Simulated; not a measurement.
A crystal relaxed with r2SCAN has space group Fm-3m (No. 225) and a = 7.979 Å.

```tsv
atom	site	x	y	z
Mg	4b	0.5000	0.0000	0.0000
Zr	4a	0.0000	0.0000	0.0000
Xx	24e	0.2521	0.0000	0.0000
```

r2SCAN gives a direct gap of 7.60 eV at Γ. The lowest empty level at X lies only 16 meV higher, so the place of the conduction bottom isn't settled. HSE06 gives a direct gap of 9.15 eV at Γ. The lowest empty level at X lies only 18 meV higher, so the place of the conduction bottom isn't settled. Meshes: r2SCAN 6×6×6, HSE06 4×4×4. r2SCAN's ε∞ is 2.0 in all directions.

Problem. Which element is Xx?
A. Cl
B. H
C. F
D. I

Solution. C. Xx is F: MgZrF6 (Fm-3m) from a database structure. Mg is surrounded by 6 F at 1.98 Å; Zr is surrounded by 6 F at 2.01 Å; F is surrounded by 1 Mg at 1.98 Å and 1 Zr at 2.01 Å.

(Simulation; spin polarisation is off.)

Spin-orbit coupling is left out.

The meshes of the hybrids are coarse, so their gaps aren't converged to the digits shown.

Run times: 7 timed runs behind this (inputs of 8 atoms) took 3.9 to 61 s of wall time each (median 16 s), on 4 threads of Arm Neoverse V1. Of these: r2SCAN single point, 5.1 s; HSE06 single point, 60 s. This isn't a like-for-like benchmark. The hosts were shared, so the times are rough. The program was a development build.
